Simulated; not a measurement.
Te2Mo, a slab with vacuum:

```
Te Mo
1.0
     3.56023    0.00000    0.00000
    -1.78012    3.08325    0.00000
     0.00000    0.00000   17.52406
Te Mo
2 1
Direct
  0.33333 0.66667 0.10214
  0.33333 0.66667 0.89786
  0.00000 0.00000 0.00000
```

Base run:

- Program: an electronic-structure code
- Functional: PBEsol
- Potentials or basis: all-electron LAPW, scalar-relativistic
- Cutoff: 239 eV (chosen from the basis error)
- Basis error allowed: 0.002 eV/atom
- k mesh: 9 × 9 × 2
- Occupations: fermi-dirac, width 0.05 eV
- Spin: no spin polarisation

Its results: band gap on the k mesh 1.05 eV, direct; largest force 0.175 eV/Å.

Problem. The run is repeated on the same cell with these changes: functional from PBEsol to r2SCAN. What comes out?

Solution. Band gap on the k mesh 1.12 eV, direct; largest force 0.007 eV/Å.

Caveats: spin-orbit coupling is left out, which moves the levels of the heavy elements.

Wall time of the runs with 3 atoms in the input: PBEsol band structure, 48 s; r2SCAN band structure, 59 s. They ran on 2 threads of Intel Xeon Platinum 8259CL (Skylake/Cascade Lake). This isn't a like-for-like benchmark. The hosts were shared, and the program was a development build.
